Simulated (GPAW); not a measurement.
Input of a GPAW 26.7.0 run:

run.py

```python
from ase import Atoms
from ase.dft.bandgap import bandgap
from ase.io import write
from ase.units import GPa
from ase.parallel import parprint
from gpaw import GPAW, PW, setup_paths

setup_paths.insert(0, '.')

atoms = Atoms(['Pt', 'Pt', 'Pt', 'Mn'],
              cell=[[3.9, 0.0, 0.0],
                    [0.0, 3.9, 0.0],
                    [0.0, 0.0, 3.9]],
              scaled_positions=[[0.505081, 0.493453, 0.003496],
                                [0.503409, -0.014659, 0.503846],
                                [-0.005926, 0.501385, 0.507879],
                                [-0.000666, -0.005411, 0.012076]],
              pbc=True)
atoms.set_initial_magnetic_moments([0.0, 0.0, 0.0, 4.0])

calc = GPAW(mode=PW(600),
            xc='PBEsol',
            kpts={'size': (7, 7, 7), 'gamma': True},
            occupations={'name': 'fermi-dirac', 'width': 0.05},
            nbands=54,
            convergence={'density': 1e-05, 'energy': 1e-05},
            maxiter=150,
            txt='gpaw.txt')
atoms.calc = calc
energy = atoms.get_potential_energy()
forces = atoms.get_forces()
stress = atoms.get_stress()
calc.write('gs.gpw')
write('result.traj', atoms)
parprint(f'Energy: {energy:.6f} eV')
parprint('Forces (eV/A):')
parprint(forces.round(4))
parprint('Stress (GPa):', (stress / GPa).round(3))
parprint('Moments:', calc.get_magnetic_moments().round(3))
parprint('Fermi level:', round(calc.get_fermi_level(), 4), 'eV')
parprint(f'Gap: {bandgap(calc)[0]:.4f} eV, direct: {bandgap(calc, direct=True)[0]:.4f} eV')
```

Potentials or basis: PAW data sets generated in the run's folder for this functional, pw.

Launch:

```console
$ gpaw-setup -f PBEsol Mn Pt
$ OMP_NUM_THREADS=1 mpirun -n 4 gpaw python run.py
```

(1) Estimate the band gap on the k mesh.

(2) Predict the largest force.

(3) Estimate the net moment.

(4) What does it give for the pressure?

Answers

(1) none (metal or under the smearing width).

(2) 0.787 eV/Å.

(3) 4.18 μB per cell.

(4) -4.2 GPa.

The PBEsol single point behind this (4 atoms in its input) needed 3.1 min (wall time) on 4 MPI ranks of Intel Xeon Platinum 8488C (Sapphire Rapids). The host was shared, so the time is rough.
